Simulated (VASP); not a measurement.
Set up this calculation in VASP 6.6.1, as the native input.

```
Task                    : density of states
Functional              : PBE
Potentials or basis     : VASP PAW PBE potentials, release 64 (Ta_pv, S)
Cutoff                  : 520 eV
k mesh                  : 9 × 9 × 9
Occupations             : gaussian, width 0.02 eV
Spin                    : no spin polarisation
k mesh for the DOS      : 14 × 14 × 14
Occupations for the DOS : tetrahedron
Further INCAR settings  : ALGO = Fast; EDIFF = 1e-06
```

The system is TaS2.

```
CELL_PARAMETERS angstrom
1.66881 0.96349 6.32841
-1.66881 0.96349 6.32841
0.00000 -1.92698 6.32841
ATOMIC_POSITIONS crystal
Ta 0.16675 0.16675 0.16675
S 0.41845 0.41845 0.41845
S 0.58181 0.58181 0.58181
```

Measurements of this composition are mostly on another form, of space group No. 194.

These files were run (other wordings do the same):

POSCAR

```
TaS2
1.0
    1.6688130158      0.9634896439      6.3284135830
   -1.6688130158      0.9634896439      6.3284135830
    0.0000000000     -1.9269792878      6.3284135830
Ta S
1 2
Direct
    0.1667489900      0.1667489900      0.1667489900
    0.4184459300      0.4184459300      0.4184459300
    0.5818050800      0.5818050800      0.5818050800
```

INCAR.step1

```
PREC = Accurate
ENCUT = 520
EDIFF = 1E-6
ISMEAR = 0
SIGMA = 0.02
LREAL = F
LASPH = T
NELM = 100
ALGO = Fast
ISIF = 2
LWAVE = F
LCHARG = T
LMAXMIX = 4
GGA = PE
```

KPOINTS.step1

```
regular mesh
0
Gamma
  9 9 9
```

INCAR.step2

```
PREC = Accurate
ENCUT = 520
EDIFF = 1E-6
ISMEAR = -5
SIGMA = 0.02
LREAL = F
LASPH = T
NELM = 100
ALGO = Fast
ISIF = 2
LWAVE = F
LCHARG = F
LMAXMIX = 4
GGA = PE
LORBIT = 11
NEDOS = 2001
ICHARG = 11
```

KPOINTS.step2

```
regular mesh
0
Gamma
  14 14 14
```

Potentials or basis: VASP PAW PBE potentials, release 64 (Ta_pv, S).

The run is started by

```console
$ cat potpaw_PBE.64/Ta_pv/POTCAR potpaw_PBE.64/S/POTCAR > POTCAR
$ cp INCAR.step1 INCAR
$ cp KPOINTS.step1 KPOINTS
$ mpirun -np 1 vasp_std > vasp.out
$ cp INCAR.step2 INCAR
$ cp KPOINTS.step2 KPOINTS
$ mpirun -np 1 vasp_std > vasp.out
```

It gave:

The valence electrons inside the program's atomic spheres are Ta 8.80; S 3.74.

Wall time 7.9 min on 1 thread of Intel(R) Xeon(R) Platinum 8488C (Sapphire Rapids), on a shared host, peak memory 0.53 GiB.
